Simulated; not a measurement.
BiTeBr (P3m1) from a database of computed structures was relaxed with 3 functionals, cell and atoms free, the symmetry of the start kept (meshes: PBE-D3(BJ) 6×6×4, r2SCAN+rVV10 6×6×4, PBE-D4 6×6×4). (Simulation; spin polarisation is off.)

The PBE-D4 result:
```xyz
3
Lattice="4.2734 0.0000 0.0000 -2.1367 3.7009 0.0000 0.0000 0.0000 6.4699" Properties=species:S:1:pos:R:3 pbc="T T T"
Bi    0.0000    0.0000    0.0457
Te    0.0000    2.4673    1.7955
Br    2.1367    1.2336    4.6287
```

Space group P3m1 (No. 156), trigonal; conventional cell a = 4.273 Å, c = 6.470 Å, 34.11 Å³ an atom. Bi is surrounded by 3 Te at 3.02 Å and 3 Br at 3.11 Å; Te is surrounded by 3 Bi at 3.02 Å; Br is surrounded by 3 Bi at 3.11 Å.

(1) How does the cell change with r2SCAN+rVV10?

(2) What lattice does PBE-D3(BJ) give?

Answers

(1) a = 4.284 Å, c = 6.610 Å; the volume differs by +2.7 % from PBE-D4's. Bi is surrounded by 3 Te at 3.02 Å and 3 Br at 3.10 Å; Te is surrounded by 3 Bi at 3.02 Å; Br is surrounded by 3 Bi at 3.10 Å.

(2) a = 4.277 Å, c = 6.472 Å; the volume differs by +0.2 % from PBE-D4's. Around Bi lie 3 Te at 3.03 Å and 3 Br at 3.11 Å; around Te lie 3 Bi at 3.03 Å; around Br lie 3 Bi at 3.11 Å.

Wall time of the runs with 3 atoms in the input: PBE-D4 relaxation, 5.5 s; PBE band structure, 10 s; PBE-D3(BJ) relaxation, 15 s; r2SCAN+rVV10 relaxation, 54 s. They ran on 2 threads of AMD EPYC 7R13 (Zen 3). The times give a sense of scale, and aren't a controlled comparison. The hosts were shared, and the program was a development build.
